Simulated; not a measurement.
Will As and P mix in GaAs?

Level of theory: DFT PBE, scalar-relativistic, plane waves, PAW. Run with 420 eV cutoff, 6×6×6 k-mesh, Gaussian smearing of 0.01 eV, no spin polarisation.

Reference structure (relaxed):

```yaml
crystal:
  lattice:
    - [-5.74592, -2.87296, -2.87296]
    - [-2.87296, -5.74592, 2.87296]
    - [-5.74592, 2.87296, 2.87296]
  atoms:
    - { symbol: Ga, position: [0.16667, 0.66667, 0.50000] }
    - { symbol: Ga, position: [0.83333, 0.33333, 0.50000] }
    - { symbol: Ga, position: [0.50000, 0.00000, 0.50000] }
    - { symbol: Ga, position: [0.33333, 0.33333, 0.00000] }
    - { symbol: Ga, position: [0.00000, 0.00000, 0.00000] }
    - { symbol: Ga, position: [0.66667, 0.66667, 0.00000] }
    - { symbol: As, position: [0.29167, 0.66667, 0.12500] }
    - { symbol: As, position: [0.95833, 0.33333, 0.12500] }
    - { symbol: As, position: [0.62500, 0.00000, 0.12500] }
    - { symbol: As, position: [0.45833, 0.33333, 0.62500] }
    - { symbol: As, position: [0.12500, 0.00000, 0.62500] }
    - { symbol: As, position: [0.79167, 0.66667, 0.62500] }
```

P takes some of the 6 As sites (atoms counted from 1 above); cell and atoms relax within the symmetry of each ordered start. Mixing energies are taken at zero smearing, per mixed site, over the two end members in this structure (F-43m (216); 23.71 and 20.86 Å³/atom), which needn't be the usual structure of either.

The lowest cell of each fraction:

| x(P) | sites with P | ΔH (meV/site) |
| --- | --- | --- |
| 0.167 | 8 | 7.0 |
| 0.333 | 8 10 | 10.2 |
| 0.500 | 10 11 12 | 21.6 |
| 0.667 | 8 9 11 12 | 9.5 |

Q: Read these as a regular solution, ΔH = Ω x(1 − x). What Ω does each fraction give, and does one Ω describe them?

A:
```json
{"x(P)": "0.167", "x(1 − x)": "0.1389", "Ω (meV)": "50", "ideal entropy (k_B/site)": "0.451"}
{"x(P)": "0.333", "x(1 − x)": "0.2222", "Ω (meV)": "46", "ideal entropy (k_B/site)": "0.637"}
{"x(P)": "0.500", "x(1 − x)": "0.2500", "Ω (meV)": "86", "ideal entropy (k_B/site)": "0.693"}
{"x(P)": "0.667", "x(1 − x)": "0.2222", "Ω (meV)": "43", "ideal entropy (k_B/site)": "0.637"}
```

A least-squares fit gives Ω = 60 meV. The values spread by 43 meV, so the parabola is a rough summary: ordered cells differ in their arrangement as well as their fraction, and the curve can be lopsided.

Q: What does that say about mixing at finite temperature?

A: Ω > 0 means a miscibility gap at low temperature. With ideal entropy the free energy Ωx(1 − x) + k_BT[x ln x + (1 − x) ln(1 − x)] loses its double well at T_c = Ω/2k_B = 350 K. At 1000 K the spinodal, x(1 − x) = k_BT/2Ω, has no solution, so the solution is stable at all fractions. The end members differ by 4.2 % in mean lattice spacing, so strain energy is a likely large part of Ω. The estimate takes small ordered cells for a random alloy and leaves out vibrations, short-range order, melting and other structures, so it gives a scale, not a phase diagram.

1 further run of this set didn't finish or converge.

Cost: 6 runs of about 74 core-minutes in all, on Arm Neoverse V1 (shared hosts).